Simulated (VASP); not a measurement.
Crystal: InBi.

```
In Bi
1.0
     4.95890    0.00000    0.00000
     0.00000    4.95890    0.00000
     0.00000    0.00000    4.83960
In Bi
2 2
Direct
  0.00000 0.00000 0.00000
  0.50000 0.50000 0.00000
  0.00000 0.50000 0.39180
  0.50000 0.00000 0.60820
```

```yaml
Program: VASP 6.6.1
Task: relaxation of cell and atoms
Functional: r2SCAN
Potentials_or_basis: VASP PAW PBE potentials, release 64 (In_d, Bi_d)
Cutoff: 600 eV
k_mesh: 8 × 8 × 8
Occupations: methfessel-paxton, width 0.1 eV
Spin: no spin polarisation
```

At the start: pressure 1.0 GPa; volume 29.75 Å³/atom.

**Question.** Where does the relaxation end?

**Answer.** Over 11 steps the energy falls by 19.3 meV/atom and the volume is 31.59 Å³/atom (+6.2 %); space group P4/nmm (No. 129, to 0.05 Å).

Step by step:
```
step  energy change (eV)  largest force (eV/Å)  pressure (GPa)  volume (Å³)
   1              0.0000                0.1912            1.01       119.01
   2             -0.0141                0.2423           -0.22       122.26
   3             -0.0142                0.2462           -0.33       122.58
   4             -0.0243                0.2235           -0.28       122.77
   5             -0.0501                0.1649           -0.11       123.31
   6             -0.0719                0.0930            0.61       124.21
   7             -0.0760                0.0371           -0.13       126.81
   8             -0.0761                0.0420           -0.04       126.52
   9             -0.0761                0.0415           -0.05       126.58
  10             -0.0766                0.0274           -0.04       126.51
  11             -0.0771                0.0015           -0.01       126.36
```

Final structure:
```cif
data_structure
_symmetry_space_group_name_H-M 'P 1'
_symmetry_Int_Tables_number 1
_cell_length_a 4.8547
_cell_length_b 4.8547
_cell_length_c 5.3614
_cell_angle_alpha 90.000
_cell_angle_beta 90.000
_cell_angle_gamma 90.000
_cell_volume 126.36
loop_
_atom_site_label
_atom_site_type_symbol
_atom_site_fract_x
_atom_site_fract_y
_atom_site_fract_z
_atom_site_occupancy
In1 In 0.00000 0.00000 0.00000 1
In2 In 0.50000 0.50000 0.00000 1
Bi1 Bi 0.00000 0.50000 0.35533 1
Bi2 Bi 0.50000 0.00000 0.64467 1
```

Caveat: the PAW data sets were made with another functional, which shifts forces and pressure a little.

The r2SCAN cell relaxation behind this (4 atoms in its input) took 1.7 h on one MPI rank of Intel Xeon Platinum 8488C (Sapphire Rapids). The command was `mpirun -np 1 vasp_std > vasp.out`. The host was shared with other jobs.
